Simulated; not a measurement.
# LaCoAsO: the cost of one run

Computed with an electronic-structure code (DFT PBE+U (U_eff = 3.3 eV on Co 3d), scalar-relativistic, plane waves, PAW, unless a step's input says otherwise).

### 1 The system as given

The structure is tetragonal, space group P4/nmm (No. 129). The conventional cell has a = 4.128 Å, b = 4.128 Å, c = 8.227 Å, α = 90.00°, β = 90.00°, γ = 90.00°. La (site symmetry 4mm) has 4 O at 2.39 Å as nearest neighbours. Co (site symmetry -4m2) is surrounded by 4 As at 2.33 Å. Around As (site symmetry 4mm) lie 4 Co at 2.33 Å. O (site symmetry -4m2) is surrounded by 4 La at 2.39 Å.

Coordinates:

```cif
data_structure
_symmetry_space_group_name_H-M 'P4/nmm:1'
_symmetry_Int_Tables_number 129
_cell_length_a 4.1281
_cell_length_b 4.1281
_cell_length_c 8.2272
_cell_angle_alpha 90.000
_cell_angle_beta 90.000
_cell_angle_gamma 90.000
_cell_volume 140.20
loop_
_atom_site_label
_atom_site_type_symbol
_atom_site_symmetry_multiplicity
_atom_site_Wyckoff_symbol
_atom_site_fract_x
_atom_site_fract_y
_atom_site_fract_z
_atom_site_occupancy
La1 La 2 c 0.00000 0.50000 0.85345 1
Co1 Co 2 b 0.00000 0.00000 0.50000 1
As1 As 2 c 0.00000 0.50000 0.36903 1
O1 O 2 a 0.00000 0.00000 0.00000 1
```

An earlier run at PBE+U (U_eff = 3.3 eV on Co 3d) left this cell at 17.525 Å³/atom and -0.02 GPa (6×6×4 mesh).

### 2 Field gradients and densities at the nuclei

Contents of input.yaml:

```yaml
crystal:
  lattice:
    - [4.1281217368, 0.0, 0.0]
    - [0.0, 4.1281217368, 0.0]
    - [0.0, 0.0, 8.2272089303]
  atoms:
    - { symbol: La, position: [0.0, 0.5, 0.853449404] }
    - { symbol: La, position: [0.5, 0.0, 0.146550596] }
    - { symbol: Co, position: [0.0, 0.0, 0.5], spin: 0.86 }
    - { symbol: Co, position: [0.5, 0.5, 0.5], spin: 0.86 }
    - { symbol: As, position: [0.0, 0.5, 0.3690281892] }
    - { symbol: As, position: [0.5, 0.0, 0.6309718108] }
    - { symbol: O, position: [0.0, 0.0, 0.0] }
    - { symbol: O, position: [0.5, 0.5, 0.0] }
basis:
  ecutwfc: 420
  ecutrho_ratio: 4
kpoints:
  mp_grid: { grid: [6, 6, 4] }
hamiltonian:
  xc: pbe
  hubbard: { sites: [{ species: Co, l: d, u_eff: 3.3 }] }
scf:
  occupations: { method: gaussian, width: 0.05 }
  lower_state_search: "off"
output:
  forces: true
  stress: true
  eigenvalues: true
  populations: true
  hubbard: { sites: [{ species: La, l: f }, { species: Co, l: d }] }
  efg:
    contact_densities: true
    quadrupole_moments_barn: { La: 0.206, Co: 0.42, O: -0.02558, As: 0.311 }
magnetization:
  spin_polarized: true
checkpoint:
  read: start.run
  write: ck
  compress: false
  write_wavefunctions: false
  write_every: 100000
```

start.run is the folder with the converged state of an earlier run on this cell.

Started as:

```sh
> dft run input.yaml --threads 4 --pin off --max-ram 10240MiB --backend cpu --events-out ev --progress --plain --runs-dir out
```

Q: Estimate wall time and peak memory on 4 threads of Intel Xeon at 2.70GHz, shared host.

About 20 s, with a peak of 1.1 GiB.
